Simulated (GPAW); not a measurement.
The system is Sn2Ir.

```xyz
3
Lattice="0.0000 3.1690 3.1690 3.1690 0.0000 3.1690 3.1690 3.1690 0.0000" Properties=species:S:1:pos:R:3 pbc="T T T"
Ir    0.0000    0.0000    0.0000
Sn    4.7535    4.7535    4.7535
Sn    1.5845    1.5845    1.5845
```

| Item | Value |
| --- | --- |
| Program | GPAW 26.7.0 |
| Task | relaxation of cell and atoms |
| Functional | PBEsol |
| Dispersion | D3(BJ)+ATM |
| Potentials or basis | PAW data sets generated in the run's folder for this functional |
| Cutoff | 600 eV |
| Basis | pw |
| k mesh | 7 × 7 × 7 |
| Occupations | fermi-dirac, width 0.05 eV |
| Spin | no spin polarisation |

At the start: pressure -3.7 GPa; volume 21.22 Å³/atom.

Task: How do energy, volume and symmetry change on relaxing?

Result: Over 4 steps the energy falls by 7.0 meV/atom and the volume is 20.64 Å³/atom (-2.7 %); space group Fm-3m (No. 225, to 0.05 Å).

The path:
```tsv
step	energy change (eV)	largest force (eV/Å)	pressure (GPa)	volume (Å³)
1	0.0000	0.0000	-3.67	63.65
2	-0.0091	0.0000	-2.81	63.21
3	-0.0209	0.0000	0.19	61.84
4	-0.0209	0.0000	-0.01	61.92
```

Final structure:
```cif
data_structure
_symmetry_space_group_name_H-M 'P 1'
_symmetry_Int_Tables_number 1
_cell_length_a 4.4406
_cell_length_b 4.4406
_cell_length_c 4.4406
_cell_angle_alpha 60.000
_cell_angle_beta 60.000
_cell_angle_gamma 60.000
_cell_volume 61.92
loop_
_atom_site_label
_atom_site_type_symbol
_atom_site_fract_x
_atom_site_fract_y
_atom_site_fract_z
_atom_site_occupancy
Ir1 Ir 0.00000 0.00000 0.00000 1
Sn1 Sn 0.75000 0.75000 0.75000 1
Sn2 Sn 0.25000 0.25000 0.25000 1
```

Caveat: the real-space grid changes only in steps as the cell moves; pairwise dispersion overbinds metals, which lowers pressure and volume.

Cost: the GPAW run behind this (3 atoms in its input) took 2.5 min of wall time on one thread of Arm Neoverse V1. The host was shared, so the time is rough.
